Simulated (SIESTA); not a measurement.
# CsBr in SIESTA: the effect of target pressure

The system is CsBr.

```
Cs Br
1.0
     4.32562    0.00000    0.00000
     0.00000    4.32562    0.00000
     0.00000    0.00000    4.32562
Cs Br
1 1
Direct
  0.00000 0.00000 0.00000
  0.50000 0.50000 0.50000
```

The cell comes from a database or a generator and needn't be the stable form of this composition.

Alike in all runs:

* Program: SIESTA 5.4.2
* Task: relaxation of cell and atoms
* Functional: PBE
* Potentials or basis: PseudoDojo 0.4 standard (PBE files)
* Basis: DZP (energy shift 0.003 Ry; two zetas on semicore shells; d shell added on Cs)
* Grid cutoff: 500 Ry
* Energy shift: 0.003 Ry
* k mesh: 6 × 6 × 6
* Occupations: fermi-dirac, width 0.05 eV
* Spin: no spin polarisation

Each run relaxes the cell or the atoms first.

```csv
target pressure,target pressure,relaxed volume (Å³/atom),gap on the mesh (eV)
0 GPa,-,41.50,4.38
2 GPa,2 GPa,37.11,4.84
5 GPa,5 GPa,33.57,4.67
10 GPa,10 GPa,30.13,4.32
20 GPa,20 GPa,?,?
30 GPa,30 GPa,24.12,3.24
```

**Question.** What does the run with target pressure 20 GPa give?

**Answer.** Relaxed volume 26.37 Å³/atom; gap on the mesh 3.74 eV.

Worked out: In Murnaghan's law V^(-B') rises as a straight line in P. The other rows fit best with B' = 4.1, V0 = 41.44 Å³/atom and B0 = 15 GPa, which gives 26.29 Å³/atom at 20 GPa, against the run's 26.37. A parabola through the other rows of the gap on the mesh, of slope -0.0612 eV per GPa there, gives 3.99 eV, against the run's 3.74.

Caveats: spin-orbit coupling is left out, which moves the levels of the heavy elements; the basis of atomic orbitals isn't converged, which shifts pressures, moduli and gaps; the volume moved by over 15 % (some runs).

A k mesh can miss the band edges.

Timing: 6 timed runs behind this (PBE cell relaxation; inputs of 2 atoms) needed 49 s to 3.7 min of wall time each (median 2 min), on one thread of Arm Neoverse V1. Launch command of the longest: `siesta CsBr.fdf > CsBr.out 2>&1`. The hosts were shared with other jobs, which can slow a run.
